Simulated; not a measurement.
# TiAs under changes of volume

One of the cells (17.663 Å³/atom); the others are scaled copies at fixed shape and fractional positions:

```
As Ti
1.0
     3.68019    0.00000    0.00000
    -1.84009    3.18714    0.00000
     0.00000    0.00000    6.02367
As Ti
2 2
Direct
  0.33333 0.66667 0.25000
  0.66667 0.33333 0.75000
  0.00000 0.00000 0.00000
  0.00000 0.00000 0.50000
```

The cell is a database's computed one.

```yaml
Program: an electronic-structure code
Functional: LDA
Potentials_or_basis: built-in PAW
Cutoff: "420 eV (not typed: the program's choice for these potentials)"
k_mesh: 8 × 8 × 5
Occupations: fermi-dirac, width 0.05 eV
Spin: no spin polarisation
```

```csv
volume (Å³/atom),energy over the lowest point (meV/atom),pressure (GPa)
16.603,0.00,0.9
16.957,1.22,-1.9
17.310,8.39,-4.5
17.663,20.88,-6.8
18.017,38.13,-8.8
18.370,59.63,-10.6
18.723,?,?
```

**Question.** What does the run at 18.723 Å³/atom give?

**Answer.** Energy over the lowest point 84.93 meV/atom; pressure -12.2 GPa.

Worked out: A Birch-Murnaghan fit of order 3 (a polynomial in V^(-2/3)) to the other rows has its minimum at 16.71 Å³/atom with B0 = V·E''(V) = 138 GPa and B' = 4.3 at fixed shape and positions, which overstates the stiffness. It gives 84.91 meV/atom at 18.723 Å³/atom, against the run's 84.93, and -dE/dV = -12.3 GPa, against -12.2.

Energies are extrapolated to zero smearing.

Caveats: the PAW data sets come from PBE, with cores solved anew for the run's functional, which leaves a small shift of forces and pressure.

Run times: 7 timed runs behind this (LDA single point; inputs of 4 atoms) took 2.4 to 3.4 s of wall time each (median 2.7 s), on 2 threads of Intel Xeon at 2.7 GHz. Launch command: `dft run input.yaml --threads 2 --pin off --max-ram 5632MiB --backend cpu --events-out ev --progress --plain --runs-dir out`. The hosts were shared, so the times are rough. The program was a development build.
